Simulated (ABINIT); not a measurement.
RbAu:

```
Au Rb
1.0
     4.09800    0.00000    0.00000
     0.00000    4.09800    0.00000
     0.00000    0.00000    4.09800
Au Rb
1 1
Cartesian
  0.0000 0.0000 0.0000
  2.0490 2.0490 2.0490
```

* Program: ABINIT 10.8.3 (patched build)
* Task: single point
* Functional: PBEsol
* Potentials or basis: PseudoDojo NC SR PBEsol v0.4.1 standard
* Cutoff: 1034 eV
* k mesh: 7 × 7 × 7
* Occupations: fermi-dirac, width 0.05 eV
* Spin: no spin polarisation

On this cell: pressure -0.8 GPa; largest force zero by symmetry; band gap on the k mesh 1.05 eV, indirect (least direct gap 2.32 eV).

The same run follows on a disturbed copy (atoms moved at random, drawn with an rms of 0.05 Å):

```
CELL_PARAMETERS angstrom
4.09800 0.00000 0.00000
0.00000 4.09800 0.00000
0.00000 0.00000 4.09800
ATOMIC_POSITIONS crystal
Au 0.00046 0.00091 0.99898
Rb 0.49889 0.50200 0.49060
```

Q: What does the disturbed cell give?

A: The energy moves by +0.3 meV/atom; pressure -0.8 GPa; largest force 0.033 eV/Å; band gap on the k mesh 1.05 eV, indirect (least direct gap 2.32 eV).

Forces in eV/Å, atoms in the order of the input:
```
Au  -0.006  0.004 -0.032
Rb   0.006 -0.004  0.032
```

Caveats: spin-orbit coupling is left out, which moves the levels of the heavy elements; an odd mesh through Γ misses points on the zone boundary, where band edges often lie.

Cost: of two timed runs behind this (PBEsol single point; inputs of 2 atoms), the shorter took 13 s of wall time and the longer 1.7 min, on 4 MPI ranks of Intel Xeon 6975P-C (Granite Rapids). Launch command: `mpirun --bind-to none -np 4 abinit run.abi > log 2>&1`. The hosts were shared with other jobs, which can slow a run.
